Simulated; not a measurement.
**HfZrC2 under changes of volume**

One of the cells (12.757 Å³/atom); the others are scaled copies at fixed shape and fractional positions:

```
CELL_PARAMETERS angstrom
3.30630 0.00000 0.00000
0.00000 3.30630 0.00000
0.00000 0.00000 4.66789
ATOMIC_POSITIONS crystal
Hf 0.00000 0.00000 0.00000
Zr 0.50000 0.50000 0.50000
C 0.50000 0.50000 0.00000
C 0.00000 0.00000 0.50000
```

The cell comes from a database or a generator and needn't be the stable form of this composition.

```yaml
Program: an electronic-structure code
Functional: PBE
Potentials_or_basis: built-in PAW
Cutoff: "420 eV (not typed: the program's choice for these potentials)"
k_mesh: 8 × 8 × 6
Occupations: fermi-dirac, width 0.05 eV
Spin: no spin polarisation
```

| volume (Å³/atom) | energy over the lowest point (meV/atom) | pressure (GPa) |
| --- | --- | --- |
| 11.991 | 41.63 | 17.2 |
| 12.247 | 18.99 | 11.3 |
| 12.502 | ? | ? |
| 12.757 | 0.00 | 1.0 |
| 13.012 | 1.98 | -3.4 |
| 13.267 | 10.66 | -7.4 |
| 13.522 | 25.40 | -11.0 |

Question: What does the run at 12.502 Å³/atom give?

Answer: Energy over the lowest point 5.42 meV/atom; pressure 5.9 GPa.

Worked out: A Birch-Murnaghan fit of order 3 (a polynomial in V^(-2/3)) to the other rows has its minimum at 12.81 Å³/atom with B0 = V·E''(V) = 228 GPa and B' = 3.9 at fixed shape and positions, which overstates the stiffness. It gives 5.42 meV/atom at 12.502 Å³/atom, against the run's 5.42, and -dE/dV = 5.9 GPa, against 5.9.

Energies are extrapolated to zero smearing.

Timing: 7 timed runs behind this (PBE single point; inputs of 4 atoms) took 2.4 to 3.3 s of wall time each (median 2.4 s), on 2 threads of Arm Neoverse V1. Launch command: `dft run input.yaml --threads 2 --pin off --max-ram 5120MiB --backend cpu --events-out ev --progress --plain --runs-dir out`. The hosts were shared with other jobs. The program was a development build.
